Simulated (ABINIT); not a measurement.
# SiC (Moissanite 3C) (F-43m) in ABINIT: a series of runs, part 2 of 3

ABINIT 10.8.3 (patched build). Earlier steps stand in the parts before.

## Step 4: Equation of state, BLYP+D3

run.abi

```
ndtset 7
getwfk -1
scalecart1 3*0.9795861087
scalecart2 3*0.9864848297
scalecart3 3*0.9932883884
scalecart4 3*1.0000000000
scalecart5 3*1.0066227096
scalecart6 3*1.0131594038
scalecart7 3*1.0196128224

pp_dirpath "./"
pseudos "Si.GGA_PBE-JTH.xml, C.GGA_PBE-JTH.xml"

acell 5.8233258895 5.8233258895 5.8233258895
rprim
     0.0000000000     0.7071067812     0.7071067812
     0.7071067812     0.0000000000     0.7071067812
     0.7071067812     0.7071067812     0.0000000000
ntypat 2
znucl 14 6
natom 2
typat 1 2
xred
     0.0000000000     0.0000000000     0.0000000000
     0.7500000000     0.7500000000     0.7500000000

ecut 20.0
pawecutdg 40.0

kptopt 1
ngkpt 10 10 10
nshiftk 1
shiftk 0.0 0.0 0.0

ixc -106131
vdw_xc 6

nband 8
occopt 3
tsmear 0.05 eV

nstep 100
tolvrs 1.0e-9

iomode 3
prtwf 1
prtden 0
prteig 0
prtebands 0
```

Potentials or basis: JTH PAW PBE v2.0.

Command:

```bash
$ abinit run.abi > log 2>&1
```

The run converged. Its results:

| Quantity | Value |
| --- | --- |
| Equilibrium volume | 10.57 Å³/atom |
| Bulk modulus | 205 GPa |
| Pressure derivative of the bulk modulus | 3.9 |

Energy against volume, from the lowest point:
| volume (Å³/atom) | energy (meV/atom) |
| --- | --- |
| 9.725 | 50.07 |
| 9.932 | 27.61 |
| 10.139 | 12.31 |
| 10.346 | 3.45 |
| 10.553 | 0.00 |
| 10.760 | 2.22 |
| 10.967 | 8.98 |

Caveat: pressures at fixed basis lie under the slope of the energies; the PAW data sets were made with another functional, which shifts forces and pressure a little.

## Step 5: Equation of state, PBEsol

run.abi

```
# Datasets: one volume each
ndtset 7
getwfk -1
scalecart1 3*0.9795861087
scalecart2 3*0.9864848297
scalecart3 3*0.9932883884
scalecart4 3*1.0000000000
scalecart5 3*1.0066227096
scalecart6 3*1.0131594038
scalecart7 3*1.0196128224

# Pseudopotentials
pp_dirpath "./"
pseudos "Si.upf, C.upf"

# Structure
acell 3*1.0 Angstrom
rprim
     0.0000000000     2.1790000000     2.1790000000
     2.1790000000     0.0000000000     2.1790000000
     2.1790000000     2.1790000000     0.0000000000
ntypat 2
znucl 14 6
natom 2
typat 1 2
xred
     0.0000000000     0.0000000000     0.0000000000
     0.7500000000     0.7500000000     0.7500000000

# Plane-wave basis
ecut 41.0

# k points
kptopt 1
ngkpt 10 10 10
nshiftk 1
shiftk 0.0 0.0 0.0

# Exchange and correlation
ixc -116133

# Bands and occupations
nband 8
occopt 3
tsmear 0.05 eV

# SCF cycle
nstep 100
tolvrs 1.0e-10

# Output
iomode 3
prtwf 1
prtden 0
prteig 0
prtebands 0
enunit 2
```

Potentials or basis: PseudoDojo NC SR PBEsol v0.4 stringent.

Command:

```bash
$ abinit run.abi > log 2>&1
```

run.abo:

```text
.Version 10.8.3 of ABINIT
 DATASET    1 : space group F-4 3 m (#216); Bravais cF (face-center cubic)
================================================================================
 Values of the parameters that define the memory need for DATASET  1.
     intxc =       0    ionmov =       0      iscf =       7    lmnmax =       6
     lnmax =       6     mgfft =      36  mpssoang =       3    mqgrid =    3001
     natom =       2  nloc_mem =       1    nspden =       1   nspinor =       1
    nsppol =       1      nsym =      24    n1xccc =    2501    ntypat =       2
    occopt =       3   xclevel =       2
       mpw =        1658          nfft =       46656          nkpt =          47
================================================================================
================================================================================
[... 61 lines left out ...]
 DATASET    7 : space group F-4 3 m (#216); Bravais cF (face-center cubic)
================================================================================
 Values of the parameters that define the memory need for DATASET  7.
     intxc =       0    ionmov =       0      iscf =       7    lmnmax =       6
     lnmax =       6     mgfft =      36  mpssoang =       3    mqgrid =    3001
     natom =       2  nloc_mem =       1    nspden =       1   nspinor =       1
    nsppol =       1      nsym =      24    n1xccc =    2501    ntypat =       2
    occopt =       3   xclevel =       2
       mpw =        1875          nfft =       46656          nkpt =          47
================================================================================
================================================================================

--------------------------------------------------------------------------------
------------- Echo of variables that govern the present computation ------------
--------------------------------------------------------------------------------
 -outvars: echo values of preprocessed input variables --------
            acell      1.8897261259E+00  1.8897261259E+00  1.8897261259E+00 Bohr
              amu      2.80855000E+01  1.20110000E+01
             ecut      4.10000000E+01 Hartree
           enunit           2
           getwfk          -1
              ixc     -116133
           jdtset        1    2    3    4    5    6    7
         kptrlatt       10    0    0      0   10    0      0    0   10
          kptrlen1     5.70444915E+01
          kptrlen2     5.74462265E+01
          kptrlen3     5.78424199E+01
          kptrlen4     5.82332589E+01
          kptrlen5     5.86189209E+01
          kptrlen6     5.89995739E+01
          kptrlen7     5.93753775E+01
            natom           2
            nband           8
           ndtset           7
            ngfft          36      36      36
             nkpt          47
            nstep         100
             nsym          24
           ntypat           2
           occopt           3
           prtden           0
        prtebands           0
           prteig           0
            rprim1     0.0000000000E+00  2.1345181309E+00  2.1345181309E+00
                       2.1345181309E+00  0.0000000000E+00  2.1345181309E+00
                       2.1345181309E+00  2.1345181309E+00  0.0000000000E+00
            rprim2     0.0000000000E+00  2.1495504439E+00  2.1495504439E+00
                       2.1495504439E+00  0.0000000000E+00  2.1495504439E+00
                       2.1495504439E+00  2.1495504439E+00  0.0000000000E+00
            rprim3     0.0000000000E+00  2.1643753983E+00  2.1643753983E+00
                       2.1643753983E+00  0.0000000000E+00  2.1643753983E+00
                       2.1643753983E+00  2.1643753983E+00  0.0000000000E+00
            rprim4     0.0000000000E+00  2.1790000000E+00  2.1790000000E+00
                       2.1790000000E+00  0.0000000000E+00  2.1790000000E+00
                       2.1790000000E+00  2.1790000000E+00  0.0000000000E+00
            rprim5     0.0000000000E+00  2.1934308842E+00  2.1934308842E+00
[... 24 lines left out ...]
           xangst7     0.0000000000E+00  0.0000000000E+00  0.0000000000E+00
                       3.3326045100E+00  3.3326045100E+00  3.3326045100E+00
            xcart1     0.0000000000E+00  0.0000000000E+00  0.0000000000E+00
                       6.0504820172E+00  6.0504820172E+00  6.0504820172E+00
            xcart2     0.0000000000E+00  0.0000000000E+00  0.0000000000E+00
                       6.0930924492E+00  6.0930924492E+00  6.0930924492E+00
            xcart3     0.0000000000E+00  0.0000000000E+00  0.0000000000E+00
                       6.1351151047E+00  6.1351151047E+00  6.1351151047E+00
            xcart4     0.0000000000E+00  0.0000000000E+00  0.0000000000E+00
                       6.1765698425E+00  6.1765698425E+00  6.1765698425E+00
            xcart5     0.0000000000E+00  0.0000000000E+00  0.0000000000E+00
                       6.2174754709E+00  6.2174754709E+00  6.2174754709E+00
            xcart6     0.0000000000E+00  0.0000000000E+00  0.0000000000E+00
                       6.2578498192E+00  6.2578498192E+00  6.2578498192E+00
            xcart7     0.0000000000E+00  0.0000000000E+00  0.0000000000E+00
                       6.2977098099E+00  6.2977098099E+00  6.2977098099E+00
             xred      0.0000000000E+00  0.0000000000E+00  0.0000000000E+00
                       7.5000000000E-01  7.5000000000E-01  7.5000000000E-01
            znucl       14.00000    6.00000

================================================================================

 chkinp: Checking input parameters for consistency, jdtset=   1.

 chkinp: Checking input parameters for consistency, jdtset=   2.
[... 29 lines left out ...]
 getcut: wavevector=  0.0000  0.0000  0.0000  ngfft=  36  36  36
         ecut(hartree)=     41.000   => boxcut(ratio)=   2.18943

--- Pseudopotential description ------------------------------------------------
- pspini: atom type   1  psp file is ./Si.upf
12 -116133 2 -1 1510                          pspcod,pspxc,lmax,lloc,mmax
     nproj     2     2     2

- pspini: atom type   2  psp file is ./C.upf
12 -116133 1 -1 1248                          pspcod,pspxc,lmax,lloc,mmax
     nproj     2     2     0

   9.77102321E+01                                ecore*ucvol(ha*bohr**3)
--------------------------------------------------------------------------------

================================================================================

--- !BeginCycle
iteration_state: {dtset: 1, }
solver: {iscf: 7, nstep: 100, nline: 4, wfoptalg: 0, }
tolerances: {tolvrs: 1.00E-10, }
...
[... 1021 lines left out ...]
-Cartesian components of stress tensor (GPa)         [Pressure= -1.1593E+01 GPa]
- sigma(1 1)=  1.15930140E+01  sigma(3 2)=  0.00000000E+00
- sigma(2 2)=  1.15930140E+01  sigma(3 1)=  0.00000000E+00
- sigma(3 3)=  1.15930140E+01  sigma(2 1)=  0.00000000E+00

== END DATASET(S) ==============================================================
================================================================================

 -outvars: echo values of variables after computation  --------
            acell      1.8897261259E+00  1.8897261259E+00  1.8897261259E+00 Bohr
           etotal1    -1.0254037226E+01
           etotal2    -1.0255217148E+01
           etotal3    -1.0255888363E+01
           etotal4    -1.0256097940E+01
           etotal5    -1.0255888838E+01
           etotal6    -1.0255300041E+01
           etotal7    -1.0254366821E+01
            fcart1    -1.3037984461E-31 -1.3037984461E-31  3.9113953383E-31
                       1.3037984461E-31  1.3037984461E-31 -3.9113953383E-31
            fcart2     1.2946806762E-31  1.2946806762E-31 -3.8840420285E-31
                      -1.2946806762E-31 -1.2946806762E-31  3.8840420285E-31
            fcart3    -0.0000000000E+00 -0.0000000000E+00 -0.0000000000E+00
                      -0.0000000000E+00 -0.0000000000E+00 -0.0000000000E+00
            fcart4    -1.2771828464E-31 -1.2771828464E-31  3.8315485391E-31
                       1.2771828464E-31  1.2771828464E-31 -3.8315485391E-31
            fcart5    -2.5375601686E-31 -2.5375601686E-31  7.6126805059E-31
                       2.5375601686E-31  2.5375601686E-31 -7.6126805059E-31
[... 38 lines left out ...]
                       0.0000000000E+00  0.0000000000E+00  0.0000000000E+00
           xangst1     0.0000000000E+00  0.0000000000E+00  0.0000000000E+00
                       3.2017771963E+00  3.2017771963E+00  3.2017771963E+00
           xangst2     0.0000000000E+00  0.0000000000E+00  0.0000000000E+00
                       3.2243256659E+00  3.2243256659E+00  3.2243256659E+00
           xangst3     0.0000000000E+00  0.0000000000E+00  0.0000000000E+00
                       3.2465630975E+00  3.2465630975E+00  3.2465630975E+00
           xangst4     0.0000000000E+00  0.0000000000E+00  0.0000000000E+00
                       3.2685000000E+00  3.2685000000E+00  3.2685000000E+00
           xangst5     0.0000000000E+00  0.0000000000E+00  0.0000000000E+00
                       3.2901463263E+00  3.2901463263E+00  3.2901463263E+00
           xangst6     0.0000000000E+00  0.0000000000E+00  0.0000000000E+00
                       3.3115115113E+00  3.3115115113E+00  3.3115115113E+00
           xangst7     0.0000000000E+00  0.0000000000E+00  0.0000000000E+00
                       3.3326045100E+00  3.3326045100E+00  3.3326045100E+00
             xred      0.0000000000E+00  0.0000000000E+00  0.0000000000E+00
                       7.5000000000E-01  7.5000000000E-01  7.5000000000E-01
 Calculation completed.
```

What came out:

```yaml
Equilibrium_volume: 10.34 Å³/atom
Bulk_modulus: 221 GPa
Pressure_derivative_of_the_bulk_modulus: 3.9
```

Energy against volume, from the lowest point:
```csv
volume (Å³/atom),energy (meV/atom)
9.725,28.04
9.932,11.98
10.139,2.85
10.346,0.00
10.553,2.84
10.760,10.86
10.967,23.55
```

Caveat: pressures at fixed basis lie under the slope of the energies.

[end of part 2 of 3]
